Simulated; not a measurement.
All numbers below come from an electronic-structure code, DFT PBE, scalar-relativistic, plane waves, PAW.

Settings: cutoff 420 eV, Γ-centred mesh 15×15×4 on the computed 4-atom cell, Gaussian smearing of 0.10 eV; no spin polarisation.

```yaml
crystal:
  lattice:
    - [3.18159, 0.00000, 0.00000]
    - [-1.59080, 2.75534, 0.00000]
    - [0.00000, 0.00000, 9.86789]
  atoms:
    - { symbol: Hg, position: [0.33333, 0.66667, 0.62639] }
    - { symbol: Hg, position: [0.66667, 0.33333, 0.37361] }
    - { symbol: Cd, position: [0.66667, 0.33333, 0.88234] }
    - { symbol: Cd, position: [0.33333, 0.66667, 0.11766] }
```

(1) Is this geometry at equilibrium? Which atom feels the largest force?

(2) Give all forces and the stress.

Spin–orbit coupling is left out, which can shift energies with elements as heavy as these.

## Answers

(1) It isn't. Atom 3 (Cd) feels (0.00, 0.00, -0.38) eV/Å, 0.379 eV/Å in size, and symmetry-related atoms feel the same size.

(2)
```csv
atom,Fx,Fy,Fz
Hg1,0.000,0.000,0.204
Hg2,0.000,0.000,-0.204
Cd3,0.000,0.000,-0.379
Cd4,0.000,0.000,0.379
```
Stress (GPa, compression positive):
```
5.62 0.00 0.00
0.00 5.62 0.00
0.00 0.00 6.25
```

Time and hardware: the PBE single point behind this (4 atoms in its input) took 16 s of wall time on one thread (processor not recorded). The program was a development build.
